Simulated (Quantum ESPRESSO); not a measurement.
Runs of Quantum ESPRESSO 7.5 on TbO2. Symmetry: Fm-3m, No. 225, cubic system. Conventional cell: a = 5.220 Å, b = 5.220 Å, c = 5.220 Å, α = 90.00°, β = 90.00°, γ = 90.00°. Tb (site symmetry m-3m) is surrounded by 8 O at 2.26 Å. O (site symmetry -43m) is surrounded by 4 Tb at 2.26 Å. 

| level | U | gap on the mesh (eV) | pressure (GPa) | moment (μB) |
| --- | --- | --- | --- | --- |
| PBE | - | 0.29 | 13.4 | 6.99 |
| PBE+U | Tb f U = 1 eV | (b) | (a) | 7.00 |
| PBE+U | Tb f U = 3 eV | 0.09 | 13.4 | 6.99 |
| PBE+U | Tb f U = 4 eV | none | 15.7 | 6.80 |
| PBE+U | Tb f U = 2 eV | 0.31 | (c) | 7.00 |

Alike in all rows: task single point; potentials or basis SSSP 1.3 efficiency PBE; spin collinear, ferromagnetic start; cell as given; k mesh 9 × 9 × 9; cutoff (eV) 748; smearing fermi-dirac 0.05 eV.

Problem. Fill in the values left out.

Solution. (a) 13.3; (b) 0.34; (c) 13.2.

Caveats: the magnetic or orbital state may not be the lowest; spin-orbit coupling is left out, which moves the levels of the heavy elements; an odd mesh through Γ misses points on the zone boundary, where band edges often lie (some runs); without U or exact exchange the f levels are misplaced, which can shift volumes (some runs).

A k mesh can miss the band edges, and the runs leave out spin-orbit coupling on Tb.

A gap of «none» marks a metal or a gap under the smearing width.

Wall times with 3 atoms in the input: PBE single point, 3.2 min; PBE+U single point (4 runs), 3.4 to 4.1 min each. They ran on one thread of Arm Neoverse V1. This isn't a like-for-like benchmark. The hosts were shared with other jobs.
